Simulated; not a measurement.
## Point defect: C on a P site in GaP

Theory: DFT PBE, scalar-relativistic, plane waves, PAW. Settings: 420 eV cutoff, 2×2×2 k-mesh, Gaussian smearing of 0.01 eV, collinear spin in charge 0 alone.

Host crystal, relaxed:

```
CELL_PARAMETERS angstrom
0.00000 2.75256 2.75256
2.75256 0.00000 2.75256
2.75256 2.75256 0.00000
ATOMIC_POSITIONS crystal
Ga 0.00000 0.00000 0.00000
P 0.75000 0.75000 0.75000
```

Supercell of 16 atoms, rows in host cell vectors: 0 -2 2; 0 0 2; -2 0 2. Atoms relax at the host's cell from a start displaced at random by 0.06 Å near the defect, so other minima may exist. The cell is small, so energies carry finite-size errors of tenths of an eV. The host's Kohn–Sham gap is 1.58 eV.

Defect: C on a P site at (0.750, 0.750, 0.750) of the host cell, charge -1.

Question: Give the relaxed supercell.

Answer:
```xyz
16
Lattice="0.0000 5.5051 -5.5051 5.5051 5.5051 0.0000 5.5051 0.0000 -5.5051" Properties=species:S:1:pos:R:3 pbc="T T T"
Ga    2.5984    0.1707   -2.6004
Ga    5.4885    2.7855   -2.7752
Ga    2.7735    2.7857   -5.4904
Ga    5.4883    5.5003   -5.4901
Ga    5.6635    0.1707   -5.6653
Ga    8.1033    2.6107   -5.6655
Ga    5.6635    2.6105   -8.1051
Ga    8.2794    5.4998   -8.2813
C     1.3784    1.3906   -1.3803
P     4.1312    4.1429   -1.3599
P     1.3580    4.1429   -4.1330
P     4.1311    6.9160   -4.1330
P     4.1310    1.3704   -4.1328
P     6.9039    4.1430   -4.1327
P     4.1310    4.1431   -6.9058
P     6.8839    6.8951   -6.8856
```
Around the defect: 4 Ga at 2.11 Å. The run ended with a moment of 0.00 μB (no spin polarisation).

Cost: 3 runs of about 8.4 core-minutes in all, on Intel Xeon Processor @ 2.70GHz (shared hosts).